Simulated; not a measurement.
## Notes on ScCuO$_{2}$

```
Cu Sc O
1.0
     3.24081    0.00000    0.00000
    -1.62041    2.80662    0.00000
     0.00000    0.00000   11.48835
Cu Sc O
2 2 4
Direct
  0.33330 0.66670 0.25000
  0.66660 0.33330 0.75000
  0.00000 0.00000 0.00000
  0.00000 0.00000 0.50000
  0.33330 0.66670 0.08950
  0.66660 0.33330 0.58950
  0.33330 0.66670 0.41050
  0.66670 0.33340 0.91050
```

Single point with PBE, with U_eff = 4.23 eV on Cu d (all-electron-ortho-atomic projectors), collinear spin. Cutoff 420 eV, PAW datasets, 8×8×2 Γ-centred k mesh, fermi-dirac filling (width 0.1 eV).

The state carries no moments; the state need not be the lowest.

**Question.** How is the charge shared?

**Answer.** Bader charges in e: Sc +2.04, Cu +0.53, O -1.28. In the mean Sc gives up most and O takes most.

**Question.** What is the band gap?

**Answer.** The gap is 2.99 eV, indirect or between spins (the least direct gap found is 3.06 eV). A semilocal functional usually gives too small a gap.

**Question.** What do density and ELF say about some of the short contacts?

**Answer.** Cu–O at 1.84 Å: least valence density 0.82 e/Å³ and ELF 0.23 there. Sc–O at 2.13 Å: least valence density 0.47 e/Å³ and ELF 0.16 there. These are pseudo-fields; inside the PAW spheres they differ from the all-electron ones.

**Question.** What is the character of the valence top and the conduction bottom?

**Answer.** Within 0.7 eV of the edges, the states project mainly on Cu d (53 %) and O p (33 %) below the gap and on Sc d (52 %) and Cu s (16 %) above it.

**Question.** Which atom feels the largest force, and which way?

**Answer.** The largest is on O5 (and as large on other atoms): 0.39 eV/Å, components (0.00, 0.00, -0.39). It makes 180° with the line to a nearest neighbour, Cu1 at 1.84 Å, pointing away from it.

Origin: a database entry at a rescaled volume. Caveats: the input typed no starting moments.

Time and hardware: the run behind this (8 atoms in its input) took 89 s on one thread (processor not recorded). The program was a development build.
